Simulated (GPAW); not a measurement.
# Te2Pd (Merenskyite) (P-3m1) in GPAW: relaxation of cell and atoms with PBEsol

Aim: the relaxation of cell and atoms of Te2Pd (Merenskyite) with PBEsol.

Program: GPAW 26.7.0. These are calculated values, not measurements. Logs are shortened: lines on timing, memory, paths and dates and some standing lists are left out, and cuts for length are marked. The log counts tension as positive stress, the text compression.

**1. The structure**

It takes space group P-3m1 (No. 164, trigonal). Conventional cell: a = 4.037 Å, b = 4.037 Å, c = 5.126 Å, α = 90.00°, β = 90.00°, γ = 120.00°. Around Te (site symmetry 3m) lie 3 Pd at 2.66 Å. Pd (site symmetry -3m) is surrounded by 6 Te at 2.66 Å.

**2. Relaxation of cell and atoms, PBEsol**

The input, run.py:

```python
from ase.filters import FrechetCellFilter
from ase.io import read, write
from ase.optimize import BFGS
from gpaw import GPAW, PW, setup_paths

setup_paths.insert(0, '.')

atoms = read('Te2Pd.xyz')

calc = GPAW(mode=PW(600),
            xc='PBEsol',
            kpts={'size': (6, 6, 4), 'gamma': True},
            occupations={'name': 'fermi-dirac', 'width': 0.05},
            nbands=26,
            convergence={'density': 1e-06, 'energy': 1e-06, 'eigenstates': 1e-10},
            maxiter=150,
            txt='gpaw.txt')
atoms.calc = calc
opt = BFGS(FrechetCellFilter(atoms), trajectory='relax.traj', logfile='-')
done = opt.run(fmax=0.01, steps=40)
calc.write('gs.gpw')
write('result.traj', atoms)
print('Converged:', done)
print('Cell:', atoms.cell.cellpar().round(4))
print('Volume:', round(atoms.get_volume(), 4))
print(atoms.get_scaled_positions().round(5))
```

The input, Te2Pd.xyz:

```xyz
3
Lattice="4.0365000000 0.0000000000 0.0000000000 -2.0182500000 3.4957115424 0.0000000000 0.0000000000 0.0000000000 5.1262000000" Properties=species:S:1:pos:R:3 pbc="T T T"
Te     2.0182500002      1.1652371807      3.8446500000
Te    -0.0000000002      2.3304743617      1.2815500000
Pd     0.0000000000      0.0000000000      0.0000000000
```

Potentials or basis: PAW data sets generated in the run's folder for this functional, pw.

Run with:

```bash
$ gpaw-setup -f PBEsol Pd Te
$ OMP_NUM_THREADS=1 python run.py
```

gpaw.txt:

```text
__  _  _
 | _ |_)|_||  |
 |__||  | ||/\| - 26.7.0

Input parameters:
  mode=PW(ecut=600.0),
  convergence={'density': 1e-06, 'energy': 1e-06, 'eigenstates': 1e-10},
  kpts=MonkhorstPack(size=(6, 6, 4), gamma=True),
  maxiter=150,
  nbands=26,
  occupations=Occupations(name='fermi-dirac', width=0.05),
  xc=XC(name='PBEsol')

Diagonalizing LCAO Hamiltonian
Converting LCAO to pw mode

             Te

         Te

       Pd

Atoms  # Å, Bohr magnetons
|   | symbol |         x |        y |        z |    initial magnetic moments |
|---|--------|-----------|----------|----------|-----------------------------|
| 0 |     Te |  2.018250 | 1.165237 | 3.844650 | ( 0.0000,  0.0000,  0.0000) |
| 1 |     Te | -0.000000 | 2.330474 | 1.281550 | ( 0.0000,  0.0000,  0.0000) |
| 2 |     Pd |  0.000000 | 0.000000 | 0.000000 | ( 0.0000,  0.0000,  0.0000) |

Unit cell  # Å
| periodic |         x |        y |        z |  lengths |     angles |
|----------|-----------|----------|----------|----------|------------|
|      yes |  4.036500 | 0.000000 | 0.000000 | 4.036500 |  90.000000 |
|      yes | -2.018250 | 3.495712 | 0.000000 | 4.036500 |  90.000000 |
|      yes |  0.000000 | 0.000000 | 5.126200 | 5.126200 | 120.000000 |
[... 473 lines left out ...]
         Te

       Pd

Atoms  # Å, Bohr magnetons
|   | symbol |         x |         y |        z |    initial magnetic moments |
|---|--------|-----------|-----------|----------|-----------------------------|
| 0 |     Te |  2.028034 |  1.170886 | 3.815282 | ( 0.0000,  0.0000,  0.0000) |
| 1 |     Te | -0.000000 |  2.341773 | 1.329780 | ( 0.0000,  0.0000,  0.0000) |
| 2 |     Pd |  0.000000 | -0.000000 | 0.000000 | ( 0.0000,  0.0000,  0.0000) |

Unit cell  # Å
| periodic |         x |         y |         z |  lengths |     angles |
|----------|-----------|-----------|-----------|----------|------------|
|      yes |  4.056069 |  0.000000 | -0.000000 | 4.056069 |  90.000000 |
|      yes | -2.028034 |  3.512659 |  0.000000 | 4.056069 |  90.000000 |
|      yes | -0.000000 | -0.000000 |  5.145063 | 5.145063 | 120.000000 |
[... 454 lines left out ...]
Stress tensor  # eV/Ang^3
|         x |         y |        z |
|-----------|-----------|----------|
|  0.007561 | -0.000000 | 0.000000 |
| -0.000000 |  0.007561 | 0.000000 |
|  0.000000 |  0.000000 | 0.007821 |

Forces  # eV/Ang
|       x |        y |        z |
|---------|----------|----------|
| 0.00000 |  0.00000 | -0.08383 |  # Te   0
| 0.00000 | -0.00000 |  0.08383 |  # Te   1
| 0.00000 |  0.00000 |  0.00000 |  # Pd   2

Interpolating wave functions to new cell

             Te

         Te

       Pd
[... 461 lines left out ...]
|         19 |        14.486 |     0.000 |
|         20 |        17.546 |     0.000 |
|        ... |               |           |
|         25 |        18.825 |     0.000 |

No gap
No difference between direct/indirect transitions

Stress tensor  # eV/Ang^3
|        x |         y |         z |
|----------|-----------|-----------|
| 0.002770 |  0.000000 |  0.000000 |
| 0.000000 |  0.002770 | -0.000000 |
| 0.000000 | -0.000000 |  0.004967 |

Forces  # eV/Ang
|       x |       y |        z |
|---------|---------|----------|
| 0.00000 | 0.00000 |  0.05311 |  # Te   0
| 0.00000 | 0.00000 | -0.05311 |  # Te   1
| 0.00000 | 0.00000 |  0.00000 |  # Pd   2

Interpolating wave functions to new cell

             Te

         Te

       Pd
[... 972 lines left out ...]
Atoms  # Å, Bohr magnetons
|   | symbol |         x |         y |         z |    initial magnetic moments |
|---|--------|-----------|-----------|-----------|-----------------------------|
| 0 |     Te |  2.015287 |  1.163526 |  3.734195 | ( 0.0000,  0.0000,  0.0000) |
| 1 |     Te | -0.000000 |  2.327052 |  1.346326 | ( 0.0000,  0.0000,  0.0000) |
| 2 |     Pd | -0.000000 | -0.000000 | -0.000000 | ( 0.0000,  0.0000,  0.0000) |

Unit cell  # Å
| periodic |         x |         y |        z |  lengths |     angles |
|----------|-----------|-----------|----------|----------|------------|
|      yes |  4.030573 | -0.000000 | 0.000000 | 4.030573 |  90.000000 |
|      yes | -2.015287 |  3.490579 | 0.000000 | 4.030573 |  90.000000 |
|      yes | -0.000000 |  0.000000 | 5.080521 | 5.080521 | 120.000000 |

Number of symmetries: 12
Symmetry operations  # r_c * U_cc + t_c -> r_c
|    | kind |            matrix            |
|----|------|------------------------------|
|  0 |  σ   |  1, 1, 0,  0,-1, 0,  0, 0, 1 |
|  1 |  S6  |  1, 1, 0, -1, 0, 0,  0, 0,-1 |
|  2 |  E   |  1, 0, 0,  0, 1, 0,  0, 0, 1 |
|  3 |  C2  |  1, 0, 0, -1,-1, 0,  0, 0,-1 |
|  4 |  C2  |  0, 1, 0,  1, 0, 0,  0, 0,-1 |
|  5 |  C3  |  0, 1, 0, -1,-1, 0,  0, 0, 1 |
|  6 |  S6  |  0,-1, 0,  1, 1, 0,  0, 0,-1 |
|  7 |  σ   |  0,-1, 0, -1, 0, 0,  0, 0, 1 |
|  8 |  σ   | -1, 0, 0,  1, 1, 0,  0, 0, 1 |
|  9 |  i   | -1, 0, 0,  0,-1, 0,  0, 0,-1 |
| 10 |  C3  | -1,-1, 0,  1, 0, 0,  0, 0, 1 |
| 11 |  C2  | -1,-1, 0,  0, 1, 0,  0, 0,-1 |
[... 684 lines left out ...]
Forces  # eV/Ang
|        x |       y |        z |
|----------|---------|----------|
| -0.00000 | 0.00000 | -0.00475 |  # Te   0
|  0.00000 | 0.00000 |  0.00475 |  # Te   1
|  0.00000 | 0.00000 |  0.00000 |  # Pd   2

# Writing to gs.gpw (mode='')
```

Run time: 5.4 min. Hardware: 1 thread of Arm Neoverse V2, shared host; peak memory 0.29 GiB.

Results:

| Quantity | Value |
| --- | --- |
| Free energy | -12.9050 eV |
| Relaxed volume | 23.81 Å³/atom |
| Relaxed cell | a = 4.034 Å, b = 4.034 Å, c = 5.068 Å, α = 90.00°, β = 90.00°, γ = 120.00° |
| Space group after relaxing (to 0.05 Å) | P-3m1 (No. 164) |
| Energy gained by relaxing | 16.6 meV/atom |
| Ionic steps | 13 |
| Pressure after relaxing | 0.0 GPa |
| Largest force after relaxing | 0.005 eV/Å |
| Band gap on the k mesh | none (metal or under the smearing width) |

Forces on the atoms (eV/Å):
```
Te   0.000  0.000 -0.005
Te   0.000  0.000  0.005
Pd   0.000  0.000  0.000
```

The path:
```tsv
step	energy change (eV)	largest force (eV/Å)	pressure (GPa)	volume (Å³)
1	0.0000	0.6848	1.79	72.33
2	-0.0148	0.5477	1.01	72.61
3	-0.0381	0.1416	-1.09	73.30
4	-0.0403	0.0838	-1.23	73.22
5	-0.0458	0.0345	-1.09	72.57
6	-0.0481	0.0531	-0.56	71.92
7	-0.0489	0.0264	-0.11	71.54
8	-0.0491	0.0057	0.02	71.49
9	-0.0492	0.0064	0.06	71.49
10	-0.0494	0.0175	0.08	71.49
11	-0.0496	0.0240	0.09	71.48
12	-0.0497	0.0163	0.05	71.45
13	-0.0497	0.0047	0.01	71.44
```

Final structure:
```xyz
3
Lattice="4.0343 0.0000 0.0000 -2.0172 3.4938 0.0000 0.0000 0.0000 5.0682" Properties=species:S:1:pos:R:3 pbc="T T T"
Te    2.0172    1.1646    3.7224
Te    0.0000    2.3292    1.3458
Pd    0.0000    0.0000    0.0000
```

Levels at points of the mesh, in eV from the Fermi level:
```tsv
k point	band 10	band 11	band 12	band 13	band 14	band 15	band 16	band 17	band 18	band 19
(0.00, 0.00, 0.00)	-3.48	-2.39	-0.13	-0.13	0.59	0.59	1.91	2.86	5.14	6.39
(0.00, 0.00, 0.50)	-3.52	-1.98	-1.03	-1.03	-0.89	1.90	1.90	4.60	5.42	5.42
(0.50, 0.50, 0.00)	-3.28	-3.26	-3.17	-2.94	-2.43	-0.02	2.42	3.86	5.90	6.16
(0.50, 0.50, 0.50)	-3.28	-3.21	-2.94	-1.94	-0.37	0.04	1.32	4.73	5.29	7.05
```

Caveat: the real-space grid changes only in steps as the cell moves.
